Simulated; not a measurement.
Telling polymorphs of NaTaO3 apart by ¹⁸¹Ta

Method: Kohn–Sham DFT, PBE, plane waves and PAW, scalar-relativistic, 420 eV cutoff. Q(¹⁸¹Ta) = 3170 mb, I = 7/2. The cells come from the Materials Project (computed, not necessarily observed phases), with the atoms as given or relaxed (PBE, cell held). Calculated pressures reach 5 GPa in size in them. Spin–orbit coupling is left out, which moves gradients at and beside heavy atoms (Ta) by some per cent and at some sites by far more.

Q: Rank the structures by their largest ¹⁸¹Ta |C_Q|, smallest first.
A. Pnma, 20 atoms in the cell run; Ta site: 6 O at 1.98–1.99 Å
B. Fd-3m, 20 atoms in the cell run; Ta site: 6 O at 2.00 Å
C. Cmcm, 20 atoms in the cell run; Ta site: 6 O at 1.98 Å

A: C (63.8 MHz), A (146 MHz), B (836 MHz).

Timing: 3 timed runs behind this (inputs of 20 atoms) took 21 to 85 s of wall time each, on one thread of Arm Neoverse V1 or Arm Neoverse V2. The hosts were shared, so the times are rough. The program was a development build.
